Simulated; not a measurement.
**Relaxing ReB2**

All numbers below come from DFT r2SCAN, scalar-relativistic, plane waves, PAW. Settings: 500 eV cutoff, 12×12×6 k-mesh, Gaussian smearing of 0.10 eV, no spin polarisation.

What was changed: biaxial strain in the a-b plane, c and atoms relaxed: -2.0 %.

Spin–orbit coupling is left out, which can shift energies with elements as heavy as these.

Command:

```bash
dft run input.yaml --threads 1 --pin off --max-ram 2560MiB --backend cpu --events-out ev --progress --plain --runs-dir out
```

Input:

```yaml
crystal:
  lattice:
    - [2.8438386658, 0.0, 0.0]
    - [-1.4219193329, 2.4628365289, 0.0]
    - [0.0, 0.0, 7.5538089483]
  atoms:
    - { symbol: Re, position: [0.3333333333, 0.6666666667, 0.25] }
    - { symbol: Re, position: [0.6666666667, 0.3333333333, 0.75] }
    - { symbol: B, position: [0.3333333333, 0.6666666667, 0.5476070049] }
    - { symbol: B, position: [0.6666666667, 0.3333333333, 0.0476070049] }
    - { symbol: B, position: [0.3333333333, 0.6666666667, 0.9523929951] }
    - { symbol: B, position: [0.6666666667, 0.3333333333, 0.4523929951] }
basis:
  ecutwfc: 500
kpoints:
  mp_grid: { grid: [12, 12, 6] }
hamiltonian:
  xc: r2scan
scf:
  occupations: { method: gaussian, width: 0.1 }
output:
  forces: true
  stress: true
  eigenvalues: true
relax:
  adjacent_minimum: "off"
  f_tol: 0.008
  max_steps: 40
  cell: { stress_tol: 0.015, fix: [a, b, gamma] }
```

F is the free energy. Steps run on the plane waves of an earlier cell, but the last one, and at times one on the way, on a freshly chosen basis, so a repeated geometry can differ a little in energy. The held parts of the cell keep their stress, so P needn't end at zero.

Steps:

```tsv
step	F − F(1) (eV)	largest force component (eV/Å)	V (Å³/atom)	P (GPa)
1	0.0000	0.084	8.818	8.40
2	-0.0087	0.048	8.737	12.73
3	-0.0096	0.026	8.756	11.69
4	-0.0097	0.002	8.756	11.69
5	-0.0096	0.002	8.756	11.69
```

Relaxed structure:

```
CELL_PARAMETERS angstrom
2.84384 0.00000 0.00000
-1.42192 2.46284 0.00000
0.00000 0.00000 7.50054
ATOMIC_POSITIONS crystal
Re 0.33333 0.66667 0.25000
Re 0.66667 0.33333 0.75000
B 0.33333 0.66667 0.54732
B 0.66667 0.33333 0.04732
B 0.33333 0.66667 0.95268
B 0.66667 0.33333 0.45268
```

Symmetry: P6_3/mmc, No. 194, hexagonal system. Conventional cell: a = 2.844 Å, b = 2.844 Å, c = 7.501 Å, α = 90.00°, β = 90.00°, γ = 120.00°. Re (site symmetry -6m2) has 8 B at 2.23 to 2.24 Å as nearest neighbours. B (site symmetry 3m) has 3 B at 1.79 Å as nearest neighbours.

The run converged. It took 59 s on 1 thread of Intel(R) Xeon(R) Platinum 8259CL CPU @ 2.50GHz (Skylake/Cascade Lake), with other jobs on the host, peak memory 0.63 GiB.